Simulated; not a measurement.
A plane-wave DFT run (scalar-relativistic PAW potentials unless the input names others): input and command.

```yaml
crystal:
  lattice:
    - [3.1088180366, 0.0, 0.0]
    - [-1.5544090183, 2.6923153955, 0.0]
    - [0.0, 0.0, 25.3458482441]
  atoms:
    - { symbol: Ta, position: [0.3333333333, 0.6666666667, 0.3353606444] }
    - { symbol: "N", position: [0.6666666667, 0.3333333333, 0.3854347093] }
    - { symbol: Ta, position: [0.0, 0.0, 0.4355087741] }
    - { symbol: "N", position: [0.3333333333, 0.6666666667, 0.4833385326] }
    - { symbol: Ta, position: [0.6666666667, 0.3333333333, 0.5294348981] }
    - { symbol: "N", position: [0.0, 0.0, 0.5864248906] }
    - { symbol: C, position: [0.0, 0.0, 0.6341119357] }
basis:
  ecutwfc: 500
kpoints:
  mp_grid: { grid: [3, 3, 1] }
hamiltonian:
  xc: r2scan
scf:
  occupations: { method: gaussian, width: 0.1 }
output:
  forces: true
  eigenvalues: true
efield:
  axis: 3
  dipole_correction: true
  ramp_width: 0.04
```

```bash
dft run input.yaml --threads 2 --pin off --max-ram 5120MiB --backend cpu --events-out ev --progress --plain --runs-dir out
```

Abridged log:
```
Basis set: ecut = 500 eV, 5409 PW (Γ), exchange–correlation on 96×96×768 points (64 copies of the dense FFT grid, shifted against one another)
Bands: 36, of which v1, the nominal top of the filled ones, is band 29 counted from 1 (28 counted from 0)
Symmetry: 6 space group operations
k-points: 3 of 9 (time reversal used)
SCF iter   1: F=—  HF=-31238.831576 eV  |F-HF|=—  |Δ(HF+E_count)|=         —  Δρ=1.12e-2  dr2=3.18e0  dr2_τ=5.85e-1  ethr=1.77e-3  p=-0.116 e·Å  D=-9.91e-2 V/Å  ΔV_dip=2.51 eV  dr2_dipole=1.32e0  V_vac-E_F(+/−)=7.33/4.82 eV  ⟨swp⟩=8.7  Hψ=595  notcnv=0
efield: sawtooth ramp at fractional position 0.9647 (placed from the atoms, in the widest stretch of the axis that holds none; the zero of the levels goes with the place), width 0.0400; the density the first Hamiltonian is built on has a dipole p = -0.116 e·Å; the dipole correction subtracts the counter field D = -9.91e-2 V/Å, which shifts the + side's vacuum level by +2.51 eV against the − side's; the planar-averaged density in the ramp window peaks in size at 2.0e-5 e/Å³
SCF iter   2: F=—  HF=-31238.931836 eV  |F-HF|=—  |Δ(HF+E_count)|=   1.00e-1  Δρ=6.72e-3  dr2=9.98e-1  dr2_τ=6.30e-3  ethr=1.77e-3  p=-0.115 e·Å  D=-9.83e-2 V/Å  ΔV_dip=2.49 eV  dr2_dipole=4.51e-1  V_vac-E_F(+/−)=7.06/4.56 eV  ⟨swp⟩=2.0  Hψ=147  notcnv=0  defer=2
SCF iter   3: F=—  HF=-31238.908424 eV  |F-HF|=—  |Δ(HF+E_count)|=   2.34e-2  Δρ=3.53e-3  dr2=1.89e-1  dr2_τ=3.62e-3  ethr=1.72e-3  p=-0.098 e·Å  D=-8.35e-2 V/Å  ΔV_dip=2.12 eV  dr2_dipole=6.32e-2  V_vac-E_F(+/−)=6.82/4.70 eV  ⟨swp⟩=2.0  Hψ=117  notcnv=0  defer=2
SCF iter   4: F=—  HF=-31238.902411 eV  |F-HF|=—  |Δ(HF+E_count)|=   6.01e-3  Δρ=1.37e-3  dr2=2.52e-2  dr2_τ=4.97e-4  ethr=3.26e-4  p=-0.094 e·Å  D=-7.98e-2 V/Å  ΔV_dip=2.02 eV  dr2_dipole=9.02e-3  V_vac-E_F(+/−)=6.72/4.70 eV  ⟨swp⟩=2.0  Hψ=149  notcnv=0  defer=2
SCF iter   5: F=—  HF=-31238.902136 eV  |F-HF|=—  |Δ(HF+E_count)|=   2.75e-4  Δρ=5.60e-4  dr2=4.25e-3  dr2_τ=4.84e-5  ethr=4.34e-5  p=-0.091 e·Å  D=-7.77e-2 V/Å  ΔV_dip=1.97 eV  dr2_dipole=8.63e-4  V_vac-E_F(+/−)=6.68/4.71 eV  ⟨swp⟩=2.3  Hψ=135  notcnv=0  defer=2
SCF iter   6: F=—  HF=-31238.902141 eV  |F-HF|=—  |Δ(HF+E_count)|=   5.42e-6  Δρ=3.31e-4  dr2=1.22e-3  dr2_τ=8.14e-6  ethr=7.32e-6  p=-0.090 e·Å  D=-7.68e-2 V/Å  ΔV_dip=1.95 eV  dr2_dipole=1.41e-4  V_vac-E_F(+/−)=6.66/4.72 eV  ⟨swp⟩=2.0  Hψ=109  notcnv=0  defer=2
SCF iter   7: F=—  HF=-31238.902113 eV  |F-HF|=—  |Δ(HF+E_count)|=   2.77e-5  Δρ=1.75e-4  dr2=2.85e-4  dr2_τ=2.69e-6  ethr=2.11e-6  p=-0.089 e·Å  D=-7.61e-2 V/Å  ΔV_dip=1.93 eV  dr2_dipole=7.35e-6  V_vac-E_F(+/−)=6.65/4.73 eV  ⟨swp⟩=2.0  Hψ=139  notcnv=0  defer=2
SCF iter   8: F=—  HF=-31238.902107 eV  |F-HF|=—  |Δ(HF+E_count)|=   5.87e-6  Δρ=9.76e-5  dr2=4.99e-5  dr2_τ=9.83e-7  ethr=4.91e-7  p=-0.089 e·Å  D=-7.59e-2 V/Å  ΔV_dip=1.92 eV  dr2_dipole=3.20e-8  V_vac-E_F(+/−)=6.65/4.72 eV  ⟨swp⟩=2.0  Hψ=152  notcnv=0  defer=2
SCF iter   9: F=—  HF=-31238.902112 eV  |F-HF|=—  |Δ(HF+E_count)|=   5.00e-6  Δρ=4.12e-5  dr2=1.07e-5  dr2_τ=3.17e-7  ethr=8.60e-8  p=-0.089 e·Å  D=-7.58e-2 V/Å  ΔV_dip=1.92 eV  dr2_dipole=1.50e-8  V_vac-E_F(+/−)=6.64/4.72 eV  ⟨swp⟩=2.3  Hψ=173  notcnv=0  defer=2
SCF iter  10: F=—  HF=-31238.902112 eV  |F-HF|=—  |Δ(HF+E_count)|=   7.53e-7  Δρ=1.91e-5  dr2=2.44e-6  dr2_τ=5.90e-8  ethr=1.85e-8  p=-0.089 e·Å  D=-7.58e-2 V/Å  ΔV_dip=1.92 eV  dr2_dipole=1.16e-9  V_vac-E_F(+/−)=6.64/4.72 eV  ⟨swp⟩=2.0  Hψ=156  notcnv=0  defer=2
SCF iter  11: F=—  HF=-31238.902112 eV  |F-HF|=—  |Δ(HF+E_count)|=   1.09e-7  Δρ=8.04e-6  dr2=4.98e-7  dr2_τ=7.10e-9  ethr=4.20e-9  p=-0.089 e·Å  D=-7.57e-2 V/Å  ΔV_dip=1.92 eV  dr2_dipole=3.66e-8  V_vac-E_F(+/−)=6.64/4.72 eV  ⟨swp⟩=2.3  Hψ=152  notcnv=0  defer=2
SCF iter  12: F=-31238.902112 eV  HF=-31238.902112 eV  |F-HF|=6.93e-8  |Δ(HF+E_count)|=   4.89e-8  Δρ=3.16e-6  dr2=8.74e-8  dr2_τ=1.31e-9  ethr=1.72e-10  p=-0.089 e·Å  D=-7.57e-2 V/Å  ΔV_dip=1.92 eV  dr2_dipole=4.28e-9  V_vac-E_F(+/−)=6.64/4.72 eV  ⟨swp⟩=12.3  Hψ=596  notcnv=0
SCF 1 converged in 12 iterations: F = -31238.902112 eV  dr2 = 8.74e-8
SCF converged after 12 iterations
Free energy (F): -31238.902112 eV
Harris-Foulkes:  -31238.902112 eV  (|F-HF|=6.93e-8)
Internal energy: -31238.861573 eV  (E = F + TS)
E sigma→0 (E₀):  -31238.881842 eV
Entropy (-TS):   -0.040539 eV (-5.791 meV/atom)
Fermi energy:    3.178843 eV
Dipole field:    D = -0.075813 V/Å  (p = -0.088881 e·Å, saw-weighted, corrected)
Work function:   Φ+ = 6.6422 eV   Φ− = 4.7207 eV
Levels:          The Fermi level and band energies are counted from a zero that moves with the ramp; work functions are not
--- Forces (eV/Å), atoms counted from 1 ---
  atom   1  Ta     0.00000000     0.00000000    -0.65876264
  atom   2  N      0.00000000     0.00000000     0.54542840
  atom   3  Ta     0.00000000     0.00000000     0.85430285
  atom   4  N      0.00000000     0.00000000    -0.62289084
  atom   5  Ta     0.00000000     0.00000000     0.19424285
  atom   6  N      0.00000000     0.00000000    -0.93414876
  atom   7  C      0.00000000     0.00000000     0.62185539
```

Apart from outputs, empty bands and the relaxation, which only the reference makes, the input differs from a reference run on usual settings in kpoints.mp_grid.grid: [9, 9, 1] → [3, 3, 1]. The reference, at the same geometry, ended its own course with largest force 0.051 eV/Å, no gap on the mesh. This run converged in 12 SCF iterations with an energy at zero smearing 118 meV/atom above the reference's, largest force 0.934 eV/Å, no gap on the mesh. Its k mesh is looser than usual, and the result moved.

The run took 5.4 s on 2 threads of Arm Neoverse V2 (shared host), peak memory 0.81 GiB.